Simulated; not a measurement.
Crystal: FeI2.

```
I Fe
1.0
     4.04000    0.00000    0.00000
    -2.02000    3.49874    0.00000
     0.00000    0.00000    6.75000
I Fe
2 1
Direct
  0.66667 0.33333 0.75000
  0.33333 0.66667 0.25000
  0.00000 0.00000 0.00000
```

* Program: an electronic-structure code
* Task: relaxation of cell and atoms
* Functional: BLYP
* Dispersion: D4
* Potentials or basis: built-in PAW
* Cutoff: 420 eV (not typed: the program's choice for these potentials)
* k mesh: 8 × 8 × 4
* Occupations: fermi-dirac, width 0.05 eV
* Spin: collinear spin, ferromagnetic start
* Starting moments: [0.0, 0.0, 3.0] μB

At the start: volume 31.80 Å³/atom.

How do energy, volume and symmetry change on relaxing?

It ends after 7 steps and the volume is 30.52 Å³/atom (-4.0 %); space group P-3m1 (No. 164, to 0.05 Å); moment 4.00 μB per cell.

Step by step:
```
step  energy change (eV)  largest force (eV/Å)  volume (Å³)
   1              0.0000                0.3725        95.41
   2             -0.0021                0.4224        94.40
   3             -0.0332                0.0189        91.90
   4             -0.0335                0.0035        91.60
   5             -0.0328                0.0035        91.60
   6             -0.0328                0.0013        91.56
   7             -0.0328                0.0013        91.56
```

Final structure:
```
CELL_PARAMETERS angstrom
4.00187 0.00000 0.00000
-2.00093 3.46572 0.00000
0.00000 0.00000 6.60140
ATOMIC_POSITIONS crystal
I 0.66667 0.33333 0.75316
I 0.33333 0.66667 0.24684
Fe 0.00000 0.00000 0.00000
```

Caveat: the plane-wave basis is chosen anew once the cell has moved, so the energies of steps on either side of that aren't comparable; the PAW data sets come from PBE, with cores solved anew for the run's functional, which leaves a small shift of forces and pressure.

Run time: the BLYP+D4 cell relaxation behind this (3 atoms in its input) took 55 s (wall time) on 2 threads of Arm Neoverse V1, with a peak memory of 0.52 GiB. Command: `dft run input.yaml --threads 2 --pin off --max-ram 5632MiB --backend cpu --events-out ev --progress --plain --runs-dir out`. The host was shared, and the program was a development build.
